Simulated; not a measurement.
Trial structure of Ti₆O, not yet relaxed:

```cif
data_structure
_symmetry_space_group_name_H-M 'P 1'
_symmetry_Int_Tables_number 1
_cell_length_a 5.2563
_cell_length_b 5.2563
_cell_length_c 5.2563
_cell_angle_alpha 60.000
_cell_angle_beta 60.000
_cell_angle_gamma 60.000
_cell_volume 102.69
loop_
_atom_site_label
_atom_site_type_symbol
_atom_site_fract_x
_atom_site_fract_y
_atom_site_fract_z
_atom_site_occupancy
Ti1 Ti 0.80318 0.19682 0.19682 1
Ti2 Ti 0.19682 0.80318 0.80318 1
Ti3 Ti 0.19682 0.80318 0.19682 1
Ti4 Ti 0.80318 0.19682 0.80318 1
Ti5 Ti 0.19682 0.19682 0.80318 1
Ti6 Ti 0.80318 0.80318 0.19682 1
O1 O 0.00000 0.00000 0.00000 1
```

The calculation used DFT PBE, scalar-relativistic, plane waves, PAW. Plane waves to 420 eV, a k mesh through Γ of 4×4×4 on the computed 7-atom cell and Gaussian smearing (0.10 eV); collinear spin from starting moments 1.0 1.0 1.0 1.0 1.0 1.0 0.0 μB.

The zero of energy is the elements' standard structures at the same level (O₂ as a molecule); no fitted shifts are applied.

Q: What does a single point on this coarse mesh give?

A: The pressure is 174.4 GPa (it wants to expand), the largest force is 39.20 eV/Å, and the energy is +6.33 eV/atom against the elements. The shortest distance is 1.46 Å, so close that the PAW spheres overlap strongly and these values are rough.

Q: Is it a good guess?

A: A poor one: relaxing gains about 6.3 eV/atom (the start's value is from the coarse mesh, so the gain is rough) in 13 ionic steps and ends at +0.01 eV/atom on the finer mesh. The symmetry stays Fm-3m (No. 225). The volume per atom grows by 26.1 %, from 14.7 to 18.5 Å³. The shortest distance goes from 1.46 Å (Ti–O) to 2.07 Å (Ti–O). Conventional cell: a = 8.032 Å. Around Ti lie 1 O at 2.07 Å, 4 Ti at 2.75 Å and 4 Ti at 2.93 Å; O has 6 Ti at 2.07 Å.

The last run used an 8×8×8 mesh for its 7-atom cell and Gaussian smearing of 0.10 eV. For metals, differences of a few meV/atom aren't resolved. The relaxation can't lower the symmetry of the start, and the grade says only how near the guess is to its own end. Symmetry constrained the relaxation, so the result can be a saddle point. Another cell of Ti6O relaxed alike, in P-31m (a cell as deposited in COD), lies 0.82 eV/atom lower, so this cell isn't the stable form at this level.

Wall time of the runs with 7 atoms in the input, where recorded: PBE single point, 2.7 s; PBE cell relaxation (3 runs), 13 to 49 s each. They ran on one thread of AMD EPYC 9R45 (Zen 5). Launch command: `dft run input.yaml --threads 1 --pin off --max-ram 2560MiB --backend cpu --events-out ev --progress --plain --runs-dir out`. Each time covers all that its run computed. The hosts were shared, so the times are rough. The program was a development build.
